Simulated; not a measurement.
Crystal: Ti2Sn.

```
CELL_PARAMETERS angstrom
4.65300 0.00000 0.00000
-2.32650 4.02962 0.00000
0.00000 0.00000 5.70000
ATOMIC_POSITIONS crystal
Sn 0.66667 0.33333 0.75000
Sn 0.33333 0.66667 0.25000
Ti 0.00000 0.00000 0.50000
Ti 0.00000 0.00000 0.00000
Ti 0.66667 0.33333 0.25000
Ti 0.33333 0.66667 0.75000
```

| Item | Value |
| --- | --- |
| Program | unnamed code |
| Task | single point |
| Functional | PBE |
| Potentials or basis | built-in PAW |
| Cutoff | 420 eV (not typed: the program's choice for these potentials) |
| k mesh | 7 × 7 × 5 |
| Occupations | fermi-dirac, width 0.05 eV |
| Spin | no spin polarisation |

On this cell: pressure 4.3 GPa; largest force under 0.003 eV/Å.

The same run follows on a disturbed copy (atoms moved at random, drawn with an rms of 0.05 Å):

```
Sn Ti
1.0
     4.65300    0.00000    0.00000
    -2.32650    4.02962    0.00000
     0.00000    0.00000    5.70000
Sn Ti
2 4
Direct
  0.68036 0.34151 0.74617
  0.32458 0.65453 0.24852
  0.99853 0.99350 0.50057
  0.99851 0.98936 0.00024
  0.66683 0.32870 0.25423
  0.33838 0.67078 0.75160
```

What changes?

The energy moves by +6.0 meV/atom; pressure 4.5 GPa; largest force 0.673 eV/Å.

Forces in eV/Å, atoms in the order of the input:
```
Sn  -0.388 -0.435  0.337
Sn   0.331  0.334  0.091
Ti   0.040  0.067  0.004
Ti  -0.032  0.176  0.042
Ti  -0.214 -0.224 -0.315
Ti   0.263  0.083 -0.159
```

Stress tensor (GPa, compression positive):
```
 7.31  0.71  0.01
 0.71  6.45  0.00
 0.01  0.00 -0.36
```

Run times: of two timed runs behind this (PBE single point; inputs of 6 atoms), the shorter took 3.9 s of wall time and the longer 31 s, on 2 threads of Arm Neoverse V1. Launch command: `dft run input.yaml --threads 2 --pin off --max-ram 5120MiB --backend cpu --events-out ev --progress --plain --runs-dir out`. The hosts were shared, so the times are rough. The program was a development build.
